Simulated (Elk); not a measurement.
An Elk run on YN with settings drawn from a wide range, so not all are converged; totals and levels move with the basis, and no second program has checked them. Level of theory: Elk 11.2.3 with local patches, DFT, AM05, all-electron APW+lo, Dirac cores, scalar-relativistic bands with second-variational spin-orbit coupling. Elk's input is in atomic units.

Command: `OMP_NUM_THREADS=1 elk` The run took 0.02 s on 1 thread of Arm Neoverse V1, on a shared host, peak memory 0.04 GiB.

```
tasks
  0
  110
  115
  10

xctype
  30

rgkmax
  8.5

gmaxvr
  14

lmaxapw
  8

lmaxo
  6

lmaxi
  2

nrmtscf
  2.5

nempty
  12

epspot
  1e-05

epsengy
  1e-05

maxscl
  100

swidth
  0.001

stype
  3

lradstp
  4

mixtype
  3

hmaxvr
  4

tforce
  .true.

spinorb
  .true.

sppath
  './'

avec
  0.00000000000 5.13401285279 5.13401285279
  5.13401285279 0.00000000000 5.13401285279
  5.13401285279 5.13401285279 0.00000000000

atoms
  2
  'Y.in'
  1
  0.000000000000 0.000000000000 0.000000000000   0.000 0.000 0.000
  'N.in'
  1
  0.250000000000 0.250000000000 0.250000000000   0.000 0.000 0.000

ngridk
  11 11 11

wplot
  120 100 1
  -0.55 0.3
```

Muffin-tin radii in the species files: Y 2.23, N 1.55 bohr.

The cell is the one relaxed in the Materials Project (mp-13099), not relaxed further here; entries there can be hypothetical. The listed cell was then made from it by scaling, straining or moving an atom.

Q: What does the run give?

A: It refused before any iteration.
```
Error(init0): requested spin-polarised run with spin-unpolarised
 exchange-correlation functional
```
